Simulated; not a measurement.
## CdS: the effect of functional

CdS:

```xyz
2
Lattice="0.0000 2.7160 2.7160 2.7160 0.0000 2.7160 2.7160 2.7160 0.0000" Properties=species:S:1:pos:R:3 pbc="T T T"
Cd    0.0000    0.0000    0.0000
S     2.7160    2.7160    2.7160
```

Measurements of this composition are mostly on another form, of space group No. 186.

The cell isn't the ideal one: volume scaled by 0.96.

Alike in all runs:

```yaml
Program: an electronic-structure code
Task: single point
Potentials_or_basis: all-electron LAPW, scalar-relativistic
Basis_error_allowed: 0.001 eV/atom
k_mesh: 8 × 8 × 8
Occupations: fermi-dirac, width 0.05 eV
Spin: no spin polarisation
```

**Question.** One run gave: gap on the mesh 0.14 eV; pressure -1.5 GPa. Which functional did it use?
A. LDA
B. PBEsol
C. r2SCAN

**Answer.** B.

| functional | cutoff | gap on the mesh (eV) | pressure (GPa) |
| --- | --- | --- | --- |
| LDA | 211 eV (chosen from the basis error) | none | -4.2 |
| PBEsol | 211 eV (chosen from the basis error) | 0.14 | -1.5 |
| r2SCAN | 210 eV (chosen from the basis error) | 0.76 | 1.0 |

A k mesh can miss the band edges.

A gap of «none» marks a metal or a gap under the smearing width.

Wall time of the runs with 2 atoms in the input: LDA single point, 2.8 s; PBEsol single point, 3 s; r2SCAN single point, 4.1 s. They ran on one thread of Intel Xeon 6975P-C (Granite Rapids). This isn't a like-for-like benchmark. The hosts were shared, so the times are rough. The program was a development build.
